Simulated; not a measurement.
Al₂O₃ (Cmc2_1) from a database structure at its r2SCAN geometry, run at 2 levels of theory. No spin polarisation and no zero-point or thermal motion.

The HSE06 input:
```yaml
crystal:
  lattice:
    - [4.8346667137, -2.7548103757, 0.0]
    - [4.8346667137, 2.7548103757, 0.0]
    - [0.0, 0.0, 4.9291554947]
  atoms:
    - { symbol: Al, position: [0.9926842211, 0.6712074461, 0.9316965541] }
    - { symbol: Al, position: [0.3287925539, 0.0073157789, 0.9316965541] }
    - { symbol: Al, position: [0.6712074461, 0.9926842211, 0.4316965541] }
    - { symbol: Al, position: [0.0073157789, 0.3287925539, 0.4316965541] }
    - { symbol: O, position: [0.7807059108, 0.2192940892, 0.4892400336] }
    - { symbol: O, position: [0.8987829802, 0.6591068534, 0.5875534291] }
    - { symbol: O, position: [0.3408931466, 0.1012170198, 0.5875534291] }
    - { symbol: O, position: [0.6591068534, 0.8987829802, 0.0875534291] }
    - { symbol: O, position: [0.1012170198, 0.3408931466, 0.0875534291] }
    - { symbol: O, position: [0.2192940892, 0.7807059108, 0.9892400336] }
kpoints:
  mp_grid: { grid: [6, 6, 6] }
  band_path:
    path:
      - [0.0, 0.0, 0.0]
      - [0.5, 0.5, 0.0]
      - [0.3311690284, 0.6688309716, 0.0]
      - [-0.3311690284, 0.3311690284, 0.0]
      - [0.0, 0.0, 0.5]
      - [-0.3311690284, 0.3311690284, 0.5]
      - [0.3311690284, 0.6688309716, 0.5]
      - [0.5, 0.5, 0.5]
      - [0.0, 0.5, 0.0]
      - [-0.083333, 0.083333, 0.145833]
    npoints: 1
hamiltonian:
  xc: hse06
scf:
  occupations: { method: fixed }
  n_extra_bands: 6
output:
  forces: true
  stress: true
  eigenvalues: true
```

Main results, then, where recorded, the levels near the gap in eV from the Fermi energy (columns number the bands from 0), one row a point of the path (Γ, Y, F₀, Δ₀, Z, B₀, G₀, T, S, (-0.083, 0.083, 0.146)):
```
Crystal: 10 atoms, lattice volume = 131.299 Å³
Symmetry: 4 space group operations
Space group: Cmc21 (ITA 36)
```
```
Basis set: ecut = 420 eV, 2557 PW (Γ)
Bands: 30, of which v1, the nominal top of the filled ones, is band 24 counted from 1 (23 counted from 0)
k-points: 52 of 216 (time reversal used)
Exchange kernel: α = 0.2500, screened, ω = 0.2079 Å⁻¹, Wigner–Seitz truncation, v(0) = 1046.9308 eV·Å³, q-mesh 6×6×6
hybrid outer 1: dexx = +1.768e-2 eV, tail = 2.23e-5 eV
hybrid outer 2: dexx = +2.068e-7 eV, tail = 8.54e-9 eV, Δε = 1.60e-3 eV, ΔF = 3.46e-3 eV/Å
Free energy (F): -5570.285946 eV
Fermi energy:    1.417758 eV
--- Forces (eV/Å), atoms counted from 1 ---
  atom   1  Al      0.06176    -0.00771      0.00667
  atom   2  Al    -0.06176    -0.00771      0.00667
  atom   3  Al      0.06176      0.00771      0.00667
  atom   4  Al    -0.06176      0.00771      0.00667
  atom   5  O       0.00000    -0.04523    -0.03571
  atom   6  O     -0.01020      0.00560      0.01120
  atom   7  O       0.01020      0.00560      0.01120
  atom   8  O     -0.01020    -0.00560      0.01120
  atom   9  O       0.01020    -0.00560      0.01120
  atom  10  O       0.00000      0.04523    -0.03571
--- Stress (GPa, compression-positive) ---
       -0.437486       0.000000       0.000000
        0.000000       0.176847       0.000000
        0.000000       0.000000       0.148094
  P = ⅓ Tr σ = -0.0375 GPa (-0.375 kbar)
```
```tsv
band_20	band_21	band_22	band_23	band_24	band_25	band_26
-0.883	-0.482	-0.049	0.000	6.065	10.508	10.758
-0.960	-0.621	-0.240	-0.204	8.036	8.949	10.586
-0.896	-0.389	-0.305	-0.279	8.802	9.140	9.474
-0.896	-0.389	-0.305	-0.279	8.802	9.140	9.474
-0.443	-0.443	-0.153	-0.153	8.572	8.572	10.104
-0.686	-0.686	-0.137	-0.137	9.852	9.852	9.935
-0.686	-0.686	-0.137	-0.137	9.852	9.852	9.935
-0.759	-0.759	-0.239	-0.239	9.620	9.620	9.929
-0.684	-0.438	-0.251	-0.216	8.375	8.762	10.680
-0.789	-0.470	-0.149	0.001	6.635	10.392	10.639
```

The HSE06 gap is indirect, 6.06 eV (k = (-0.083, 0.083, 0.146) to Γ), below the direct gap of 6.07 eV at Γ. Least and direct gap differ so little that the kind isn't settled.

Problem. In the first input these blocks are replaced (the band path and keys that only write files left aside):
```yaml
hamiltonian:
  xc: pbe0
```
What comes out?

Solution.
```
Basis set: ecut = 420 eV, 2557 PW (Γ)
Bands: 30, of which v1, the nominal top of the filled ones, is band 24 counted from 1 (23 counted from 0)
k-points: 52 of 216 (time reversal used)
hybrid outer 1: dexx = +2.304e-2 eV, tail = 2.61e-5 eV
hybrid outer 2: dexx = +4.031e-7 eV, tail = 1.56e-8 eV, Δε = 1.69e-3 eV, ΔF = 3.04e-3 eV/Å
Free energy (F): -5571.490580 eV
Fermi energy:    1.010345 eV
--- Forces (eV/Å), atoms counted from 1 ---
  atom   1  Al      0.06794    -0.00905      0.00734
  atom   2  Al    -0.06794    -0.00905      0.00734
  atom   3  Al      0.06794      0.00905      0.00734
  atom   4  Al    -0.06794      0.00905      0.00734
  atom   5  O       0.00000    -0.05047    -0.03770
  atom   6  O     -0.01067      0.00554      0.01151
  atom   7  O       0.01067      0.00554      0.01151
  atom   8  O     -0.01067    -0.00554      0.01151
  atom   9  O       0.01067    -0.00554      0.01151
  atom  10  O       0.00000      0.05047    -0.03770
--- Stress (GPa, compression-positive) ---
       -0.541793       0.000000       0.000000
        0.000000       0.113766       0.000000
        0.000000       0.000000       0.073705
  P = ⅓ Tr σ = -0.1181 GPa (-1.181 kbar)
```
```tsv
band_20	band_21	band_22	band_23	band_24	band_25	band_26
-0.893	-0.485	-0.049	0.000	6.817	11.278	11.534
-0.972	-0.627	-0.243	-0.205	8.807	9.718	11.353
-0.907	-0.393	-0.308	-0.282	9.576	9.912	10.248
-0.907	-0.393	-0.308	-0.282	9.576	9.912	10.248
-0.448	-0.448	-0.154	-0.154	9.345	9.345	10.880
-0.693	-0.693	-0.138	-0.138	10.628	10.628	10.707
-0.693	-0.693	-0.138	-0.138	10.628	10.628	10.707
-0.768	-0.768	-0.242	-0.242	10.396	10.396	10.702
-0.692	-0.443	-0.253	-0.219	9.144	9.537	11.456
-0.796	-0.475	-0.151	0.001	7.393	11.167	11.411
```
With PBE0 the valence top lies at k = (-0.083, 0.083, 0.146) and the conduction bottom at Γ, 6.815 eV higher; the smallest vertical gap, at Γ, is 6.817 eV. Least and direct gap differ so little that the kind isn't settled. The mean stress is close to zero (-0.1 GPa). The stress of a hybrid is loosely converged here.

Totals of different functionals can't be compared.

Wall time of the runs with 10 atoms in the input: PBE band structure, 13 s; PBE relaxation, 46 s; r2SCAN relaxation, 61 s; PBE0 single point, 5.1 min; HSE06 single point, 5.6 min. They ran on 4 threads of Arm Neoverse V1. Launch command: `dft run input.yaml --threads 4 --pin off --max-ram 6451MiB --backend cpu --events-out ev --progress --plain --runs-dir out`. The times give a sense of scale, and aren't a controlled comparison. The hosts were shared, so the times are rough. The program was a development build.
